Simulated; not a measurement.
**LuSb: what relativity and spin–orbit coupling change**

```xyz
2
Lattice="0.0000 3.0393 3.0393 3.0393 0.0000 3.0393 3.0393 3.0393 0.0000" Properties=species:S:1:pos:R:3 pbc="T T T"
Lu    0.0000    0.0000    0.0000
Sb    3.0393    3.0393    3.0393
```

Atoms are numbered in the order listed.

The cell is the one relaxed in the Materials Project (mp-516), not relaxed further here; entries there can be hypothetical.

One fixed cell is solved with PBEsol by full-potential LAPW under different relativistic treatments. Pressure is positive in compression.

Numerical set-up: a Γ-centred 12×12×12 k mesh, Fermi–Dirac smearing of 0.03 eV, basis error target 1 meV/atom, no spin polarisation.

| setting | P (GPa) |
| --- | --- |
| scalar-relativistic | -2.52 |
| non-relativistic | ? |
| with spin–orbit coupling | ? |
| scalar-relativistic, point nuclei | -2.52 |

Problem. What belongs in the row "with spin–orbit coupling", column "P (GPa)"?

Solution. -2.77.

Problem. Give the missing entry: row "non-relativistic", column "P (GPa)".

Solution. 0.39.

Run times: 4 timed runs behind this (inputs of 2 atoms) needed 16 s to 6.3 min of wall time each, on one thread (processor not recorded). Launch command: `dft run input.yaml --threads 1 --pin off --max-ram 2048MiB --backend cpu --events-out ev --progress --plain --runs-dir out`. The program was a development build.
